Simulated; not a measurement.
## LiHg, space group Pm-3m: a short molecular-dynamics run, step by step

With the program through its Python package.

Run as a notebook:

**Cell 1**
```python
import warnings

import dft
import numpy as np
from pymatgen.core import Lattice, Structure
from pymatgen.io.ase import AseAtomsAdaptor

warnings.simplefilter("ignore", dft.DeckWarning)
```

**Cell 2**
```python
pmg_structure = Structure(
    Lattice([(3.287, 0.0, 0.0), (0.0, 3.287, 0.0), (0.0, 0.0, 3.287)]),
    ["Li", "Hg"],
    [
        (0.0, 0.0, 0.0),
        (0.5, 0.5, 0.5),
    ],
)
lihg = dft.Crystal.from_ase(AseAtomsAdaptor.get_atoms(pmg_structure))
```

**Cell 3**
```python
job = lihg.supercell(2, 2, 1).calculation()
job = job.functional(dft.Functional.LDA)
job = job.pseudopotentials("paw")
job = job.basis(450).kpoints(1, 1, 2)
job = job.occupations("gaussian", width=100 * dft.meV)
job = job.md("nvt_langevin", timestep=0.5, steps=12, temperature=800, seed=124)
steps = []
```

**Cell 4**
```python
def collect(event):
    if event["event"] == "md_step":
        steps.append(event["data"])
```

**Cell 5**
```python
done = job.session().plan().execute(on_event=collect)
r = done.report
```

**Cell 6**
```python
r["published_state_doubts"]
```
Output:
```text
[]
```

**Cell 7**
```python
r["free_energy_ev"]
```
Output:
```text
-54896.12998755886
```

**Cell 8**
```python
r["mixing_algorithm"], r["preconditioner"], r["eigensolver"]
```
Output:
```text
('MSR1', 'Resta', 'band_cg')
```

**Cell 9**
```python
print(" step   t (fs)     E_pot (eV)   E_kin (eV)    T (K)")
for s in steps[::1]:
    print(f"{s['step']:5d} {s['time_fs']:8.1f} {s['lagrangian_ev']:14.4f} {s['e_kin_ev']:12.4f} {s['temperature_k']:8.1f}")
```
Output:
```text
 step   t (fs)     E_pot (eV)   E_kin (eV)    T (K)
    0      0.0    -54896.1317       0.0000      0.0
    1      0.5    -54896.1317       0.0062      6.0
    2      1.0    -54896.1317       0.0123     11.9
    3      1.5    -54896.1317       0.0234     22.7
    4      2.0    -54896.1316       0.0434     41.9
    5      2.5    -54896.1316       0.0469     45.4
    6      3.0    -54896.1315       0.0490     47.3
    7      3.5    -54896.1314       0.0618     59.8
    8      4.0    -54896.1313       0.0719     69.5
    9      4.5    -54896.1311       0.0775     74.9
   10      5.0    -54896.1308       0.0898     86.8
   11      5.5    -54896.1305       0.1216    117.6
   12      6.0    -54896.1300       0.1462    141.4
```

**Cell 10**
```python
temperature = np.array([s["temperature_k"] for s in steps])
print(f"mean temperature of the second half {temperature[len(steps) // 2 :].mean():.1f} K")
```
Output:
```text
mean temperature of the second half 85.3 K
```

**Cell 11**
```python
with open("trajectory.xyz", "w") as handle:
    for s in steps[::5]:
        handle.write(f"{len(s['positions_ang'])}\nt = {s['time_fs']} fs\n")
        for site, xyz in zip(done.lattice.sites, s["positions_ang"]):
            handle.write("{} {:.4f} {:.4f} {:.4f}\n".format(site.symbol, *xyz))
```

It writes `trajectory.xyz`:
```text
8
t = 0.0 fs
Li 0.0000 0.0000 0.0000
Hg 1.6435 1.6435 1.6435
Li 0.0000 3.2870 0.0000
Hg 1.6435 4.9305 1.6435
Li 3.2870 0.0000 0.0000
Hg 4.9305 1.6435 1.6435
Li 3.2870 3.2870 0.0000
Hg 4.9305 4.9305 1.6435
8
t = 2.5 fs
Li -0.0032 0.0020 0.0050
Hg 1.6434 1.6438 1.6441
Li -0.0015 3.2895 0.0041
Hg 1.6434 4.9301 1.6438
Li 3.2869 0.0014 0.0059
Hg 4.9298 1.6432 1.6436
Li 3.2931 3.2808 0.0027
Hg 4.9310 4.9306 1.6437
8
t = 5.0 fs
Li -0.0043 0.0051 0.0190
Hg 1.6430 1.6433 1.6444
Li -0.0058 3.2908 0.0120
Hg 1.6435 4.9291 1.6442
Li 3.2961 0.0021 0.0113
Hg 4.9295 1.6422 1.6430
Li 3.3121 3.2740 0.0056
Hg 4.9329 4.9308 1.6443
```

Reading the output:
- Total energies depend on the potentials; only differences at equal settings carry meaning. A total without «per atom» is that of the whole cell that was run.
- Spin-orbit coupling, which matters for elements this heavy, is left out.
- The structure is a deposited one; some such entries were measured under pressure or heat, so a shift against it needn't be the functional's error alone.
- A small cell, a coarse mesh and a very short run: it shows the set-up and gives no equilibrium averages.
- Timing: 11 s on 1 thread of Arm Neoverse V1 (shared host), peak memory 0.46 GiB.
